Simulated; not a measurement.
Hf on a Ga site in GaP, calculated

Level of theory: PBEsol, collinear spin where a state has unpaired electrons to hold, scalar-relativistic; plane waves to 420 eV (PAW set soft_2), k-mesh 2×2×2 shifted by half a step.

The relaxed host crystal (Kohn–Sham gap 1.45 eV over the whole zone):

```
Ga P
1.0
     0.00000    2.71922    2.71922
     2.71922    0.00000    2.71922
     2.71922    2.71922    0.00000
Ga P
1 1
Direct
  0.00000 0.00000 0.00000
  0.25000 0.25000 0.25000
```

Supercell of 32 atoms, rows of the matrix [[1,-3,1],[1,1,-3],[1,1,1]] times the cell vectors; Hf on a Ga site at (0.000, 0.000, 0.000) in fractions of the cell above. Atoms are relaxed at the host's cell; charged cells sit in a uniform background.

Distances from the Hf atom (Å), by shell of the perfect crystal:

```csv
shell,perfect crystal,charge +1,charge 0
4 P,2.35,2.48,2.47
```

| charge | moment of the cell (μB) | moment on Hf (μB) | gap of the cell on the mesh (eV) | carriers |
| --- | --- | --- | --- | --- |
| +1 | 0.00 | 0.00 | 1.75 | none in the bands |
| 0 | 1.00 | 0.22 | 0.00 | level in the gap, partly filled |

On this mesh the host's own supercell has a gap of 2.18 eV.

At charge 0 a level in the gap is left partly filled; a distortion or another spin state could split it and lower the energy.

Formation energy of the neutral defect: 1.08 eV, taking atoms from and to the elements' standard states (no corrections for gases), so it belongs to those chemical potentials alone.

Relaxed cell at charge +1:

```
GaP Hf_Ga charge 1
1.0
    -5.4384    5.4384   -5.4384
    -5.4384   -5.4384    5.4384
     5.4384    5.4384    5.4384
Hf Ga P
1 15 16
Direct
  0.2500 0.2500 0.5000
  0.9949 0.5012 0.5000
  0.9949 0.2500 0.7512
  0.7500 0.7500 0.5000
  0.7563 0.5051 0.7551
  0.7500 0.2500 0.0000
  0.5012 0.9949 0.5000
  0.5051 0.7563 0.7551
  0.5051 0.5051 0.0063
  0.5012 0.2500 0.2449
  0.2500 0.9949 0.7512
  0.2500 0.7500 0.0000
  0.2500 0.5012 0.2449
  0.9988 0.9988 0.9937
  0.9988 0.7437 0.2488
  0.7437 0.9988 0.2488
  0.9868 0.9868 0.2368
  0.7507 0.2500 0.2489
  0.7507 0.9989 0.5000
  0.5011 0.5011 0.2519
  0.5132 0.2500 0.5000
  0.5011 0.0019 0.7511
  0.2500 0.7507 0.2489
  0.2500 0.5132 0.5000
  0.2500 0.2500 0.7632
  0.2500 0.9989 0.0007
  0.9989 0.7507 0.5000
  0.0019 0.5011 0.7511
  0.9989 0.2500 0.0007
  0.7493 0.7493 0.7481
  0.7493 0.4981 0.9993
  0.4981 0.7493 0.9993
```

Caveats: semilocal functionals make gaps too small, which shifts levels too; small supercell, so energies and levels can be off by tenths of an eV; the atoms kept the symmetry of the start, so a distorted state could lie lower.

Cost: 6 of the runs behind this took 1.4 to 65 s of wall time each (median 6.3 s), on 8 threads of Arm Neoverse V1. Among them: PBEsol cell relaxation (2 atoms), 1.6 s; PBEsol phonon run, 6 s; PBEsol single point (32 atoms), 6.6 s; PBEsol relaxation (2 runs, 32 atoms), 28 to 65 s each. Launch command: `dft run input.yaml --threads 8 --pin off --max-ram 16384MiB --backend cpu --events-out ev --progress --plain --runs-dir out`. This isn't a like-for-like benchmark. The machines were shared, so the times are rough. The program was a development build.
